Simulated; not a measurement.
KEuS2 (R-3m): free moments

These are results of an electronic-structure code, DFT, PBE, all-electron LAPW, scalar-relativistic, not measurements.

Command: `dft run input.yaml --threads 2 --pin off --max-ram 6144MiB --backend cpu --events-out ev --progress --plain --runs-dir out`

```yaml
crystal:
  lattice:
    - [2.04905, 1.1830195691, 7.2737333333]
    - [-2.04905, 1.1830195691, 7.2737333333]
    - [0.0, -2.3660391382, 7.2737333333]
  atoms:
    - { symbol: K, position: [0.0, 0.0, 0.0] }
    - { symbol: Eu, position: [0.5, 0.5, 0.5], spin: 6.3 }
    - { symbol: S, position: [0.23536, 0.23536, 0.23536], spin: -0.2 }
    - { symbol: S, position: [0.76464, 0.76464, 0.76464], spin: -0.2 }
magnetization:
  spin_polarized: true
kpoints:
  mp_grid: { grid: [10, 10, 10] }
scf:
  occupations: { method: fermi_dirac, width: 0.05 }
hamiltonian:
  xc: pbe
  pseudopotentials: { kind: all_electron, lapw: { basis_error: 0.001 } }
output:
  forces: true
  stress: true
  eigenvalues: false
  populations: true
  dos: { projected: true, de: 0.1, e_range: [-8, 5] }
```

Log:

```
Warning: where an SCF of this run starts from atoms to list the orders of its open shells, Eu (site 1, from 0) starts with 7.00 μB on its 4f shell, in the place of the 6.30 μB that the deck gives it: an open f shell starts with all that it can hold by Hund's first rule. To start from spheres of the given moment, type scf.initial_density.shell_occupations: []
settings of this run that can trade accuracy for cost: output.eigenvalues: false. Do not mix this run's numbers with those of runs without the same settings; the input reference describes each key
K: projections on atomic orbitals take those of the free atom 1s2 2s2 2p6 3s2 3p6 4s1, of charge +0.00 (hamiltonian.pseudopotentials.projection_atoms)
Eu: projections on atomic orbitals take those of the free atom 1s2 2s2 2p6 3s2 3p6 3d10 4s2 4p6 4d10 4f7 5s2 5p6 5d0 6s2, of charge +0.00 (hamiltonian.pseudopotentials.projection_atoms)
S: projections on atomic orbitals take those of the free atom 1s2 2s2 2p6 3s2 3p4, of charge +0.00 (hamiltonian.pseudopotentials.projection_atoms)
LAPW: plane waves up to 7.787 Å⁻¹, error target 1.0e-3 eV per atom; small_component_spin mean_spin; S in spheres of 1.131 Å, 14 of its electrons in bands, Dirac shells []; K in spheres of 1.670 Å, 9 of its electrons in bands, Dirac shells []; Eu in spheres of 1.670 Å, 33 of its electrons in bands, Dirac shells [] (how accurate: hamiltonian.pseudopotentials.lapw.basis_error, Limitations)
Engine: dft
Pseudopotentials: kind: all_electron
Pseudopotential: K, LAPW, valence charge 9, lapw/all_electron/scalar/gaussian/K, Koelling and Harmon's equation, gaussian nucleus
Pseudopotential: Eu, LAPW, valence charge 33, lapw/all_electron/scalar/gaussian/Eu, Koelling and Harmon's equation, gaussian nucleus
Pseudopotential: S, LAPW, valence charge 14, lapw/all_electron/scalar/gaussian/S, Koelling and Harmon's equation, gaussian nucleus
Functional definition: PBE
  parameter kappa = 0.804
  parameter beta = 0.06672455060314922
  exchange = pbe_x(kappa = kappa, mu = beta*pi^2/3)
  correlation = pbe_c(beta = beta)
Crystal: 4 atoms, lattice volume = 105.792 Å³
Basis set: ecut = 231.0102462114101 eV, 829 PW (Γ), FFT grids on a1−a3, a2−a3, a3, exchange–correlation at level 2
Bands: 47, of which v1, the nominal top of the filled ones, is band 35 counted from 1 (34 counted from 0)
Symmetry: 12 space group operations
Space group: R-3m (ITA 166), of the structure as read, at distance tolerance 4.7e-5 Å
Magnetic group: BNS 166.97 (UNI 1327), of the structure as read, at distance tolerance 4.7e-5 Å
k-points: 116 of 1000
Non-local potential: K, projectors of the file, none
Non-local potential: Eu, projectors of the file, none
Non-local potential: S, projectors of the file, none
Initial density: superposition of atomic densities (chi_scale 0.1, normalization cell, long waves kept (reshape's long-wave potential 0.15 eV rms))
Starting moments: Σ|m| = 6.7 μB on 3 of 4 sites
Initial wavefunctions: plane waves of lowest kinetic energy (no species holds an atomic orbital)
Functional: x = pbe(κ = 0.804, μ = 0.2195149727645171), c = pbe(β = 0.06672455060314922)
iter 1 solved again at ethr=2.98e-3 eV; its pass at ethr=1.00e-1 eV (dr2=2.09e0 eV) is discarded
SCF iter   1: F=—  HF=-333186.492432 eV  |F-HF|=—  |Δ(HF+E_count)|=         —  Δρ=1.58e-2 (↑1.28e-2 ↓1.58e-2)  dr2=2.09e0  dr2_m=2.22e-2  M=6.000 μB ∫|m|=7.147 μB  β_m=0.30  ethr=2.98e-3  ⟨swp⟩=2.0  Hψ=70005  notcnv=0
Mixer restart at iter 1: flushing history
[...]
  E_kinetic    = 358211.903371
  E_xc         = -8927.046448
  E_electrostatic = -682472.589802  (all electrons and nuclei)
  E_smearing   = -0.034343  (= −TS)
  E_closure    = 0.000000  (closes the sum)
  E_atoms      = -333161.770634  (free atoms, spherical and without spin; not in F)
  Σ components = -333187.767221   (vs F -333187.767221, Δ=0.00e0)
  Basis errors (estimates in eV, not in F): energy 2.6e-4 per atom: plane waves 2.0e-4 (1.2e-4 summed), levels above the bands 1.3e-65, relativity 1.2e-7, radial functions 5.3e-5, core shells 1.4e-7; eigenvalues (radial functions only) 1.2e-5; not estimated: angular momenta, meshes, grids; target (lapw.basis_error) 1.0e-3; muffin-tin radii S 1.131 Å, K 1.670 Å, Eu 1.670 Å
--- Forces (eV/Å), atoms counted from 1 ---
  atom   1  K      0.00000000     0.00000000    -0.00000000
  atom   2  Eu    -0.00000000     0.00000000     0.00000000
  atom   3  S     -0.00000000     0.00000000     0.07158972
  atom   4  S      0.00000000    -0.00000000    -0.07158972
  max |Σ_I F_I| component: 1.39e-17 eV/Å
--- Stress (GPa, compression-positive) ---
        2.234594       0.000000      -0.000000
        0.000000       2.234594       0.000000
       -0.000000       0.000000       1.561815
  P = ⅓ Tr σ = 2.0103 GPa (20.103 kbar)
--- Band table (eV; the first three rows and the last of 232) ---
  k-point 0 ↑: bands = ["-249.1686", "-249.1686", "-249.1141", "-196.3876", "-196.3876", "-141.1547", "-141.1547", "-141.1488", "-141.1488", "-141.1488", "-141.1488", "-125.7066", "-125.7066", "-125.6668", "-125.6668", "-125.6604", "-33.2023", "-21.6446", "-11.9161", "-11.7221", "-11.7221", "-5.2910", "-5.0992", "-5.0992", "-3.9276", "-2.9109", "4.5176", "5.7324", "5.7324", "6.3328", "6.4211", "6. …
  k-point 1 ↑: bands = ["-249.1686", "-249.1686", "-249.1141", "-196.3876", "-196.3876", "-141.1547", "-141.1547", "-141.1488", "-141.1488", "-141.1488", "-141.1488", "-125.7066", "-125.7066", "-125.6668", "-125.6668", "-125.6604", "-33.2011", "-21.6429", "-11.9077", "-11.7538", "-11.7280", "-5.2792", "-5.1339", "-5.1041", "-3.8388", "-2.9545", "4.6272", "5.6439", "5.7607", "6.2924", "6.3910", "6. …
  k-point 2 ↑: bands = ["-249.1686", "-249.1686", "-249.1141", "-196.3876", "-196.3876", "-141.1547", "-141.1547", "-141.1488", "-141.1488", "-141.1488", "-141.1488", "-125.7066", "-125.7066", "-125.6668", "-125.6668", "-125.6604", "-33.1980", "-21.6384", "-11.8866", "-11.8336", "-11.7433", "-5.2482", "-5.2126", "-5.1170", "-3.6260", "-3.0557", "4.8838", "5.5057", "5.8288", "5.9029", "6.3775", "6. …
  k-point 115 ↓: bands = ["-243.9303", "-243.9303", "-243.8413", "-196.4199", "-196.4199", "-141.2003", "-141.2003", "-141.1931", "-141.1931", "-141.1931", "-141.1931", "-120.6323", "-120.6323", "-120.4009", "-120.3250", "-120.3250", "-30.3675", "-21.6489", "-9.9197", "-9.6400", "-9.6400", "-5.3912", "-5.1031", "-5.1031", "-3.7338", "-3.2456", "4.9885", "5.7864", "5.7864", "5.9393", "6.8988", "6.8 …
--- Löwdin populations: 4 sites ---
  site symbol       q [e]    m [muB]
     0      K     18.2355    -0.0036
     1     Eu     62.7281     6.4714
     2      S     16.4620    -0.2445
     3      S     16.4620    -0.2445
  spilling = 0.000986 (of n_electrons = 114.000000)
settings of this run that can trade accuracy for cost: output.eigenvalues: false. Do not mix this run's numbers with those of runs without the same settings; the input reference describes each key
```

populations.tsv:

```
# site	symbol	l	j	q_up	q_dn
# orbitals = lowdin
# n_electrons = 114.000000
# spilling = 0.000986
# projection_atom_K: 1s2 2s2 2p6 3s2 3p6 4s1
# projection_atom_Eu: 1s2 2s2 2p6 3s2 3p6 3d10 4s2 4p6 4d10 4f7 5s2 5p6 5d0 6s2
# projection_atom_S: 1s2 2s2 2p6 3s2 3p4
0	K	0_1S	-	0.999992	0.999992
0	K	0_2S	-	0.999489	0.999484
0	K	0_3S	-	0.984287	0.984215
0	K	0_4S	-	0.140163	0.143085
0	K	1_2P	-	2.999989	2.999989
0	K	1_3P	-	2.992033	2.992823
1	Eu	0_1S	-	1.000000	1.000000
1	Eu	0_2S	-	0.999992	0.999992
1	Eu	0_3S	-	0.999891	0.999890
1	Eu	0_4S	-	0.998846	0.998850
1	Eu	0_5S	-	0.977234	0.980587
1	Eu	0_6S	-	0.217797	0.201330
1	Eu	1_2P	-	3.000000	3.000000
1	Eu	1_3P	-	2.999999	2.999999
1	Eu	1_4P	-	2.999937	2.999942
1	Eu	1_5P	-	2.990034	2.992874
1	Eu	2_3D	-	4.999998	4.999999
1	Eu	2_4D	-	4.999852	4.999942
1	Eu	2_5D	-	0.998693	0.886146
1	Eu	3_4F	-	6.417479	0.068770
2	S	0_1S	-	0.999933	0.999931
2	S	0_2S	-	0.995386	0.995297
2	S	0_3S	-	0.839120	0.842213
2	S	1_2P	-	2.999591	2.999575
2	S	1_3P	-	2.274721	2.516228
3	S	0_1S	-	0.999933	0.999931
3	S	0_2S	-	0.995386	0.995297
3	S	0_3S	-	0.839120	0.842213
3	S	1_2P	-	2.999591	2.999575
3	S	1_3P	-	2.274721	2.516228
```

Site moments (μB): K1 -0.01, Eu2 6.40, S3 -0.16, S4 -0.16. Cell moment 6.00 μB.

The magnetic group in the log treats spin as a scalar label, without spin–orbit coupling.

Without U a semilocal functional puts the f levels too near the Fermi level, which can change moments and the order of magnetic states; site and cell moments are spin moments. Spin–orbit coupling is left out although heavy atoms are present. With open f shells a run can end in a state that isn't the lowest. The magnetic state is the one that this cell and start allow. It needn't be the compound's measured order, which may need a larger cell or be absent.

It took 81 s on 2 threads of Intel(R) Xeon(R) 6975P-C (Granite Rapids), with other jobs on the host, peak memory 1.7 GiB.
